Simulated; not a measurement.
As on a Si site in Si, calculated

All numbers are calculated (PBE, collinear spin where a state has unpaired electrons to hold, no spin-orbit coupling; PAW set soft_2, 420 eV, k-mesh 2×2×2 shifted by half a step), not measured.

The relaxed host crystal (Kohn–Sham gap 0.61 eV over the whole zone):

```
Si
1.0
     0.00000    2.73505    2.73505
     2.73505    0.00000    2.73505
     2.73505    2.73505    0.00000
Si
2
Cartesian
  1.3675 1.3675 1.3675
  0.0000 0.0000 0.0000
```

Supercell of 32 atoms, rows of the matrix [[-1,3,-1],[3,-1,-1],[-1,-1,-1]] times the cell vectors; As on a Si site at (0.250, 0.250, 0.250) in fractions of the cell above. Atoms are relaxed at the host's cell; charged cells sit in a uniform background.

Distances from the As atom (Å), by shell of the perfect crystal:

```csv
shell,perfect crystal,charge +1,charge 0
4 Si,2.37,2.44,2.44
```

```json
{"charge": "+1", "moment of the cell (μB)": "0.00", "moment on As (μB)": "0.00", "gap of the cell on the mesh (eV)": "1.34", "carriers": "none in the bands"}
{"charge": "0", "moment of the cell (μB)": "0.40", "moment on As (μB)": "0.01", "gap of the cell on the mesh (eV)": "0.00", "carriers": "in a band of the host or near its edge"}
```

On this mesh the host's own supercell has a gap of 1.39 eV.

Q: What do these numbers say about the valence and the carriers?

A: At charge 0 a carrier lies in a band of the host or at its edge (levels aligned by the semicore states), so it isn't shown to be bound to the defect (semilocal functionals spread carriers too far and can miss a bound one), and no level is taken from that state.

Q: Where are the charge-transition levels, and which charge is stable?

A: No transition between neighbouring charges can be given. Lowest charge for a Fermi level at the valence band top: +1 (among the charges +1, 0).

No formation energy is given for the neutral state, since the neutral cell holds a carrier in a band.

Caveats: semilocal functionals make gaps too small, which shifts levels too; small supercell, so energies and levels can be off by tenths of an eV; the atoms kept the symmetry of the start, so a distorted state could lie lower; the program doubts the potential alignment, as is usual in cells this small.

Timing: 6 of the runs behind this needed 0.88 to 27 s of wall time each (median 2.3 s), on 8 threads of Arm Neoverse V1. For example: PBE cell relaxation (2 atoms), 0.88 s; PBE single point (32 atoms), 2.1 s; PBE phonon run, 2.5 s; PBE relaxation (2 runs, 32 atoms), 8.6 to 27 s each. Launch command: `dft run input.yaml --threads 8 --pin off --max-ram 16384MiB --backend cpu --events-out ev --progress --plain --runs-dir out`. This isn't a like-for-like benchmark. The machines were shared, so the times are rough. The program was a development build.
